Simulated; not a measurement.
# Mechanical response of CuCl (P6_3mc)

```
CELL_PARAMETERS angstrom
3.71686 0.00000 0.00000
-1.85843 3.21889 0.00000
0.00000 0.00000 6.18294
ATOMIC_POSITIONS crystal
Cu 0.33333 0.66667 0.00867
Cu 0.66667 0.33333 0.50867
Cl 0.33333 0.66667 0.37633
Cl 0.66667 0.33333 0.87633
```

The conventional cell has a = 3.717 Å, b = 3.717 Å, c = 6.183 Å, α = 90.00°, β = 90.00°, γ = 120.00°. Cu (atom 1) is surrounded by 4 Cl at 2.27 to 2.30 Å. Around Cl (atom 3) lie 4 Cu at 2.27 to 2.30 Å.

Computed, not measured; unless marked otherwise by PBEsol, all-electron LAPW, scalar-relativistic. k mesh 6×6×4, strains of ±0.005, fixed occupations, basis error target 1 meV/atom. The cell was relaxed by PAW under this functional, which moved its volume by -13 % from the database entry's.

The cell is hexagonal and carries a residual pressure of 0.03 GPa at this level. Each strain component that symmetry leaves independent is applied at ±0.005, the ions relax wherever a strain frees them, and the stress (tension positive, GPa) is read. Shears are engineering strains, γ = 2ε.

```tsv
strain	size	σxx	σyy	σzz	σyz	σxz	σxy
xx	-0.005	-0.3960	-0.2988	-0.3069	0.0000	0.0000	0.0000
xx	+0.005	0.3426	0.2394	0.2212	0.0000	0.0000	0.0000
zz	-0.005	-0.2936	-0.2936	-0.5212	0.0000	0.0000	0.0000
zz	+0.005	0.2343	0.2343	0.4373	0.0000	0.0000	0.0000
yz	-0.005	-0.0255	-0.0254	-0.0369	-0.0521	0.0000	0.0000
yz	+0.005	-0.0255	-0.0254	-0.0369	0.0521	0.0000	0.0000
```

A central difference gives one constant, for example C11 ≈ (0.3426 − (-0.3960))/(0.01) = 73.9 GPa; the program then imposes the crystal's symmetry on the whole matrix.

(1) What are the independent elastic constants?

(2) Is the crystal stable against homogeneous strain?

(3) What moduli does a random aggregate of grains have?

(4) With the density of 4.444 g/cm³, how fast does sound travel, and what Debye temperature follows?

(5) How far do the constants move if PAW replaces LAPW in the same cell?

## Answers

(1) C11 = 73.9, C12 = 53.8, C13 = 52.8, C33 = 95.9, C44 = 10.4 GPa.

(2) The least eigenvalue of the 6×6 matrix is 10.0 GPa, so yes.

(3) Voigt and Reuss bounds: B from 61.6 to 62.5 and G from 11.2 to 11.8 GPa; their means are B = 62.0 and G = 11.5 GPa. Then E = 9BG/(3B + G) = 32.4 GPa, ν = (3B − 2G)/(6B + 2G) = 0.413 and B/G = 5.41, on the ductile side of Pugh's 1.75 (a rule of thumb, made for metals; it doesn't predict ductility here).

(4) 

| direction | slow (m/s) | middle (m/s) | fast (m/s) |
| --- | --- | --- | --- |
| x | 1502 | 1531 | 4077 |
| y | 1502 | 1531 | 4077 |
| z | 1531 | 1531 | 4644 |

The mean of v⁻³ over directions and branches gives v_m = 1810 m/s and θ_D = (ħ/k_B) v_m (6π²n)^(1/3) = 204 K, n being atoms per volume. Young's modulus spans 29 to 52 GPa over directions, and the universal anisotropy index is 0.29.

(5) 

```
constant  LAPW (GPa)  PAW (GPa)  difference
     C11        73.9       73.8        -0.1
     C12        53.8       53.9         0.1
     C13        52.8       52.7        -0.1
     C33        95.9       95.9         0.0
     C44        10.4       10.3        -0.1
```

Known limits: constants at zero field, no piezoelectric stiffening; the frozen-core PAW files of the compared runs were fitted under PBE, their cores solved anew for this functional.

Time and hardware: of two timed runs behind this (PBEsol elastic-constant; inputs of 4 atoms), the shorter took 62 s of wall time and the longer 6.8 min, on 2 threads of Intel Xeon 6975P-C (Granite Rapids). Launch command: `dft run input.yaml --threads 2 --pin off --max-ram 5120MiB --backend cpu --events-out ev --progress --plain --runs-dir out`. The hosts were shared with other jobs. The program was a development build.
